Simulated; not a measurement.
An input and the part of its output that reports the observables at the nuclei.

The start is a structure deposited in the COD.

```yaml
crystal:
  lattice:
    - [5.997, 0.0, 0.0]
    - [-2.9985, 5.1935543465, 0.0]
    - [0.0, 0.0, 9.659]
  atoms:
    - { symbol: Sr, position: [0.3333333333, 0.6666666667, 0.3682] }
    - { symbol: Sr, position: [0.6666666667, 0.3333333333, 0.8682] }
    - { symbol: "Y", position: [0.3333333333, 0.6666666667, 0.7377] }
    - { symbol: "Y", position: [0.6666666667, 0.3333333333, 0.2377] }
    - { symbol: Si, position: [0.1735, 0.347, 0.0469] }
    - { symbol: Si, position: [0.8265, 0.1735, 0.5469] }
    - { symbol: Si, position: [0.653, 0.8265, 0.0469] }
    - { symbol: Si, position: [0.8265, 0.653, 0.5469] }
    - { symbol: Si, position: [0.1735, 0.8265, 0.0469] }
    - { symbol: Si, position: [0.347, 0.1735, 0.5469] }
    - { symbol: Si, position: [0.0, 0.0, 0.3122] }
    - { symbol: Si, position: [0.0, 0.0, 0.8122] }
    - { symbol: "N", position: [0.0254, 0.5127, 0.0974] }
    - { symbol: "N", position: [0.5127, 0.0254, 0.5974] }
    - { symbol: "N", position: [0.4873, 0.5127, 0.0974] }
    - { symbol: "N", position: [0.9746, 0.4873, 0.5974] }
    - { symbol: "N", position: [0.4873, 0.9746, 0.0974] }
    - { symbol: "N", position: [0.5127, 0.4873, 0.5974] }
    - { symbol: "N", position: [0.0, 0.0, 0.1225] }
    - { symbol: "N", position: [0.0, 0.0, 0.6225] }
    - { symbol: "N", position: [0.8482, 0.6964, 0.3731] }
    - { symbol: "N", position: [0.1518, 0.8482, 0.8731] }
    - { symbol: "N", position: [0.3036, 0.1518, 0.3731] }
    - { symbol: "N", position: [0.1518, 0.3036, 0.8731] }
    - { symbol: "N", position: [0.8482, 0.1518, 0.3731] }
    - { symbol: "N", position: [0.6964, 0.8482, 0.8731] }
kpoints:
  mp_grid: { grid: [6, 6, 3] }
scf:
  occupations: { method: fermi_dirac, width: 0.02 }
hamiltonian:
  xc: pbe
  pseudopotentials: { kind: paw }
output:
  forces: true
  stress: true
  populations: true
  efg:
    quadrupole_moments_barn: { Sr: 0.305, "N": 0.02044 }
    contact_densities: true
  write_density: true
  write_potential: true
  elf: true
  volumetric_format: npy
relax:
  f_tol: 0.02
  max_steps: 60
```

```sh
dft run input.yaml --threads 1 --pin off --max-ram 2560MiB --backend cpu --events-out ev --progress --plain --runs-dir out
```

The run relaxes the ions first, and the block belongs to the relaxed positions.

Of the output, the block on the nuclei alone is shown; the set-up, the SCF iterations, energies, forces and stress are cut. One atom of each set with nearly equal values is shown.

```
--- PAW observables at the nuclei: V_zz in 10²¹ V/m², potentials from the cell's mean, atoms counted from 1 ---
  atom   1  Sr V_zz =    -0.365337   η = 0.0000   by run symmetry: allowed   C_q = -2.6943 MHz
            electrostatic potential = -5511.496281 V   contact ρ = 401062.333027 e/Å³
  atom   3  Y  V_zz =    -0.377111   η = 0.0000   by run symmetry: allowed
            electrostatic potential = -5718.077007 V   contact ρ = 443897.118486 e/Å³
  atom   5  Si V_zz =    +5.470404   η = 0.3007   by run symmetry: allowed
            electrostatic potential = -1361.918631 V   contact ρ = 12804.831169 e/Å³
  atom  11  Si V_zz =    +3.745394   η = 0.0000   by run symmetry: allowed
            electrostatic potential = -1362.473017 V   contact ρ = 12804.720023 e/Å³
  atom  13  N  V_zz =    +3.263389   η = 0.2108   by run symmetry: allowed   C_q = +1.6129 MHz
            electrostatic potential = -518.531990 V   contact ρ = 1413.157303 e/Å³
  atom  19  N  V_zz =    -0.864209   η = 0.0000   by run symmetry: allowed   C_q = -0.4271 MHz
            electrostatic potential = -516.304684 V   contact ρ = 1413.200374 e/Å³
  atom  21  N  V_zz =    +2.483954   η = 0.2047   by run symmetry: allowed   C_q = +1.2277 MHz
            electrostatic potential = -518.833436 V   contact ρ = 1413.277143 e/Å³
```

The relaxation (7 steps) took 2.3 min of wall time (2.3 min of CPU time) and 0.84 GiB at its peak, on 1 thread of Intel Xeon 6975P-C (Granite Rapids) (x86_64; 48 cores open to the job, memory cap 2.5 GiB, no GPU), a shared host with a load of 0.4 a core.

At this cell the PBE pressure is 8 GPa, so with PBE the cell would grow if it were relaxed. Without spin–orbit coupling (the program notes it for Sr and Y) the gradients can shift by some per cent, and by up to a factor of two, as the program warns.
